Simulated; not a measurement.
# ScCuO2 at fixed geometry

Aim: for ScCuO2, a crystal from a database, its volume scaled a little, find its forces and stress, its levels, and how its atoms share the electrons. The atoms and the cell stay fixed.

Computed, not measured: unnamed code, DFT, r2SCAN, with U_eff = 6.27 eV on Cu d, no spin polarisation, plane waves, PAW.

## (1) The cell

Symmetry: P6_3/mmc, No. 194, hexagonal system. Conventional cell: a = 3.216 Å, b = 3.216 Å, c = 11.406 Å, α = 90.00°, β = 90.00°, γ = 120.00°. Cu (site symmetry -6m2) is surrounded by 2 O at 1.83 Å. Sc (site symmetry -3m) is surrounded by 6 O at 2.12 Å. Around O (site symmetry 3m) lie 1 Cu at 1.83 Å and 3 Sc at 2.12 Å.

Symmetry-reduced, conventional setting; the input below types the cell that was run:

```cif
data_structure
_symmetry_space_group_name_H-M 'P6_3/mmc'
_symmetry_Int_Tables_number 194
_cell_length_a 3.2160
_cell_length_b 3.2160
_cell_length_c 11.4055
_cell_angle_alpha 90.000
_cell_angle_beta 90.000
_cell_angle_gamma 120.000
_cell_volume 102.16
loop_
_atom_site_label
_atom_site_type_symbol
_atom_site_symmetry_multiplicity
_atom_site_Wyckoff_symbol
_atom_site_fract_x
_atom_site_fract_y
_atom_site_fract_z
_atom_site_occupancy
Cu1 Cu 2 c 0.33333 0.66667 0.25000 1
Sc1 Sc 2 a 0.00000 0.00000 0.00000 1
O1 O 4 f 0.33333 0.66667 0.08945 1
```

Its first density is an earlier solution for the same cell, read from a checkpoint.

## (2) The calculation

Contents of input.yaml:

```yaml
crystal:
  lattice:
    - [3.21598641, 0.0, 0.0]
    - [-1.60799321, 2.78512182, 0.0]
    - [0.0, 0.0, 11.40553321]
  atoms:
    - { symbol: Cu, position: [0.3333, 0.6667, 0.25] }
    - { symbol: Cu, position: [0.6666, 0.3333, 0.75] }
    - { symbol: Sc, position: [0.0, 0.0, 0.0] }
    - { symbol: Sc, position: [0.0, 0.0, 0.5] }
    - { symbol: O, position: [0.3333, 0.6667, 0.08945] }
    - { symbol: O, position: [0.6666, 0.3333, 0.58945] }
    - { symbol: O, position: [0.3333, 0.6667, 0.41055] }
    - { symbol: O, position: [0.6667, 0.3334, 0.91055] }
  symmetry: { tolerance: 0.0003 }
kpoints:
  mp_grid: { grid: [12, 12, 4], shift: [0, 0, 0] }
  band_path:
    path:
      - [0.0, 0.0, 0.0]
      - [0.50000028, -3.7e-07, 0.0]
      - [0.33333352, 0.33333278, 0.0]
      - [0.0, 0.0, 0.0]
      - [0.0, 0.0, 0.5]
      - [0.50000028, -3.7e-07, 0.5]
      - [0.33333352, 0.33333278, 0.5]
      - [0.0, 0.0, 0.5]
      - [0.50000028, -3.7e-07, 0.5]
      - [0.50000028, -3.7e-07, 0.0]
      - [0.33333352, 0.33333278, 0.5]
    npoints: 7
magnetization:
  spin_polarized: false
scf:
  occupations: { method: fermi_dirac }
  lower_state_search: "off"
  max_iter: 200
hamiltonian:
  pseudopotentials: { kind: paw }
  xc: r2scan
  hubbard: { projectors: atomic, sites: [{ species: Cu, l: d, u_eff: 6.27 }] }
basis:
  ecutwfc: 500
  fft_grid_basis: typed
output:
  forces: true
  stress: true
  eigenvalues: true
  bader: true
  populations: true
  elf: true
  write_potential: true
  volumetric_format: npy
  dos:
    e_range: [-12, 8]
    de: 0.05
    projected: { site_lists: { Cu: [Cu], O: [O], Sc: [Sc] } }
  write_density: true
checkpoint:
  read: saved_state
```

Run with:

```console
$ dft run input.yaml --threads 1 --pin off --max-ram 2560MiB --backend cpu --events-out ev --progress --plain --runs-dir out
```

The log of the run, shortened:

```text
Warning: the atoms were moved onto the symmetric positions of the space group found under crystal.symmetry.tolerance 3.0e-4 (fractional; no operation is sought that the atoms, as they stand in a round, miss by more than twice it, and no atom is moved by as much as it), and the run uses [...]
Warning: RAYON_NUM_THREADS=1 ignored (pool sized by the plan → 1); use --threads N
[...]
Pseudopotentials: kind: paw
Pseudopotential: Cu, paw, valence charge 19, recommended cutoff 500 eV (meta_gga), Cu.paw
Pseudopotential: Sc, paw, valence charge 11, recommended cutoff 500 eV (meta_gga), Sc.paw
Pseudopotential: O, paw, valence charge 6, recommended cutoff 500 eV (meta_gga), O.paw
Functional definition: r2SCAN
[...]
Crystal: 8 atoms, lattice volume = 102.158 Å³
Basis set: ecut = 500 eV, 2555 PW (Γ), exchange–correlation on 96×96×360 points (64 copies of the dense FFT grid, shifted against one another)
Bands: 51, of which v1, the nominal top of the filled ones, is band 42 counted from 1 (41 counted from 0)
Symmetry: 24 space group operations
Space group: P63/mmc (ITA 194), of the structure as read, at distance tolerance 1.4e-3 Å
k-points: 57 of 576
[...]
SCF iter   1: F=-19827.205731 eV  HF=-19827.110818 eV  |F-HF|=9.49e-2  |Δ(HF+E_count)|=         —  Δρ=6.70e-3  dr2=2.84e-3  dr2_τ=6.19e-3  ethr=3.41e-6  ⟨swp⟩=2.0  Hψ=14733  notcnv=0
[...]
SCF iter   7: F=-19827.208996 eV  HF=-19827.208996 eV  |F-HF|=1.10e-8  |Δ(HF+E_count)|=   5.27e-8  Δρ=4.67e-6  dr2=2.47e-8  dr2_τ=8.34e-10  ethr=1.19e-10  ⟨swp⟩=7.2  Hψ=15818  notcnv=0
[...]
NSCF: frozen V_eff on 71 k-points
SCF converged after 7 iterations
Free energy (F): -19827.208996 eV
[...]
E sigma→0 (E₀):  -19827.208996 eV
Entropy (-TS):   -0.000000 eV (-0.000 meV/atom)
Fermi energy:    10.167511 eV
[...]
--- Forces (eV/Å), atoms counted from 1 ---
  atom   1  Cu    -0.00000000    -0.00000000     0.00000000
  atom   2  Cu     0.00000000     0.00000000     0.00000000
  atom   3  Sc    -0.00000000    -0.00000000     0.00000000
  atom   4  Sc     0.00000000    -0.00000000    -0.00000000
  atom   5  O     -0.00000000    -0.00000000    -0.25412150
  atom   6  O      0.00000000     0.00000000    -0.25412150
  atom   7  O     -0.00000000    -0.00000000     0.25412150
  atom   8  O      0.00000000     0.00000000     0.25412150
[...]
--- Stress (GPa, compression-positive) ---
       -0.713195       0.000000       0.000000
        0.000000      -0.713195       0.000000
        0.000000       0.000000       1.716276
  P = ⅓ Tr σ = 0.0966 GPa (0.966 kbar)
--- Band table (eV; the first three rows and the last of 57) ---
[...]
Occupation matrices written to <dir>
--- Löwdin populations: 8 sites ---
  site symbol       q [e]
     0     Cu     18.4214
     1     Cu     18.4214
     2     Sc      9.7752
     3     Sc      9.7752
     4      O      6.8378
     5      O      6.8378
     6      O      6.8378
     7      O      6.8378
  spilling = 0.003045 (of n_electrons = 84.000000)
--- Bader charges: 8 sites ---
  site symbol  charge [e]  shift [e]
     0     Cu      0.5590     0.0051
     1     Cu      0.5590     0.0051
     2     Sc      2.1003     0.0008
     3     Sc      2.1003     0.0008
     4      O     -1.3297     0.0029
     5      O     -1.3297     0.0029
     6      O     -1.3297     0.0029
     7      O     -1.3296     0.0029
  estimated error of the sums over rays = 3.3e-4 e
```

It took 73 s on 1 thread of Intel Xeon 6975P-C (Granite Rapids), shared host; peak memory 1.1 GiB.

## (3) Forces on the atoms, stress on the cell

The largest forces, with each atom's nearest neighbour:

```tsv
atom	force (eV/Å)	nearest	distance (Å)	direction
O5	0.254	Cu1	1.83	away from it
O6	0.254	Cu2	1.83	away from it
O7	0.254	Cu1	1.83	away from it
O8	0.254	Cu2	1.83	away from it
```

Diagonalising the stress gives -0.71, -0.71, 1.72 GPa, so P = 0.10 GPa (positive in compression).

## (4) Band structure

Levels near the valence-band top on the mesh at the path's corners (eV):

```tsv
point	band 40	band 41	band 42	band 43	band 44	band 45
Γ	-1.35	-0.27	-0.27	3.68	4.68	4.68
M	-0.75	-0.24	-0.02	3.61	4.26	4.85
K	-0.49	-0.02	-0.02	4.20	4.73	5.36
Γ	-1.35	-0.27	-0.27	3.68	4.68	4.68
A	-0.63	-0.63	-0.63	4.37	4.37	4.68
L	-0.98	-0.05	-0.05	3.87	3.87	5.00
H	-0.79	0.00	0.00	4.43	4.43	5.37
A	-0.63	-0.63	-0.63	4.37	4.37	4.68
L	-0.98	-0.05	-0.05	3.87	3.87	5.00
M	-0.75	-0.24	-0.02	3.61	4.26	4.85
H	-0.79	0.00	0.00	4.43	4.43	5.37
```

The same bands between the corners:

```
distance (1/Å)  band 42  band 43
          0.00    -0.27     3.68
          0.48    -0.54     4.06
          0.97    -0.11     3.67
          1.31    -0.02     3.73
          1.59    -0.02     4.12
          1.97    -0.03     4.22
          2.52    -0.68     4.03
          3.08    -0.27     3.68
          3.20    -0.34     3.83
          3.32    -0.54     4.21
          3.68    -0.75     4.26
          4.16    -0.50     3.97
          4.58    -0.05     3.90
          4.86    -0.02     4.23
          5.14     0.00     4.43
          5.69    -0.62     4.23
          6.25    -0.68     4.33
          6.76    -0.75     4.26
          7.24    -0.50     3.97
          7.61    -0.04     3.80
          7.72    -0.02     3.66
          7.84    -0.02     3.61
          8.15    -0.02     3.90
          8.45     0.00     4.36
```

## (5) Total and projected density of states

Counts of states in windows (eV from the Fermi level; tetrahedra), total and projected:

```tsv
from	to	total	Cu d	O p	Sc d
-6.0	-5.5	5.09	1.59	2.88	0.42
-5.5	-5.0	4.94	3.27	1.25	0.18
-5.0	-4.5	6.10	2.85	2.69	0.34
-4.5	-4.0	5.64	2.79	2.48	0.23
-4.0	-3.5	1.03	0.25	0.64	0.06
-3.5	-3.0	3.97	1.85	1.63	0.29
-3.0	-2.5	4.55	1.75	2.42	0.17
-2.5	-2.0	1.96	0.85	0.82	0.05
-2.0	-1.5	0.92	0.51	0.26	0.02
-1.5	-1.0	0.00	0.00	0.00	0.00
-1.0	-0.5	0.00	0.00	0.00	0.00
-0.5	0.0	0.00	0.00	0.00	0.00
0.0	0.5	0.00	0.00	0.00	0.00
0.5	1.0	0.00	0.00	0.00	0.00
1.0	1.5	0.00	0.00	0.00	0.00
1.5	2.0	0.35	0.01	0.02	0.18
2.0	2.5	2.84	0.15	0.26	1.40
```

On the mesh the valence top lies at -1.89 eV and the conduction bottom at 1.72 eV on this scale.

## (6) Atomic charges

By element, from the tables in the log (a charge is positive for electrons lost): Löwdin charges also hold the electrons that the projection spills.

```tsv
element	atoms	Bader charge (e)	Bader volume (Å³)	Löwdin charge (e)
Cu	2	+0.56	16.3	+0.58
Sc	2	+2.10	8.4	+1.22
O	4	-1.33	13.2	-0.84
```

The Löwdin projection spills 0.3 % of the electrons and depends on the orbitals chosen; where it disagrees with Bader's partition, neither is an observable.

Eigenvalues of the corrected shells' occupation matrices:

```tsv
atom	shell	spin	eigenvalues
Cu1	d	each	0.93 1.00 1.00 1.00 1.00
Cu2	d	each	0.93 1.00 1.00 1.00 1.00
```

## (7) Real-space fields

Maps in the plane spanned by a and b at height 0.250 along c (axes of the input's cell), one cell: a runs left to right (10 points from zero), b bottom to top (10 points), 120° apart. These are the smooth PAW fields, not the true ones near the nuclei.

Valence density. Ten steps from '0' (0.05 e/Å³) to '9' (50.30 e/Å³), finer at the low end (step k begins (100^(k/10) - 1)/99 of the way up):
```
0002332000
0026762000
0269962000
0379830000
1366310000
0222000000
0000000000
0000000000
0000000000
0000010000
```

ELF. Ten even steps from '0' (0.07) to '9' (0.86):
```
0111221110
0113631100
1139931100
1269621000
1233211001
1111110001
1111000000
0100000000
0000011000
0001111100
```

Atoms within 0.2 Å of the plane, in fractions of a and b: Cu at (0.33, 0.67).

At the density minimum on some short contacts:

```tsv
contact	length (Å)	minimum at (fraction)	density (e/Å³)	ELF
Cu1–O5	1.831	deep in a PAW sphere	–	–
Sc3–O5	2.118	0.50	0.480	0.15
```

## (8) Summary of results

| quantity | value |
| --- | --- |
| largest force | 0.254 eV/Å on O |
| pressure | 0.1 GPa |
| gap (mesh and path) | 3.61 eV, indirect |
| least direct gap | 3.63 eV |
| Bader charges | Cu +0.56, Sc +2.10, O -1.33 e |

In words: It is gapped: 3.61 eV, with the least direct gap at 3.63 eV; within 0.7 eV of the edges the states project mainly on Cu d (47 %) and O p (37 %) below and Sc d (49 %) and Cu s (17 %) above. The cell is close to its equilibrium volume (0.1 GPa), and unequal principal stresses would change its shape. Sc loses most charge (+2.10 e on average) and O gains most (-1.33 e). O feels the largest force, 0.25 eV/Å, so the positions are not relaxed.
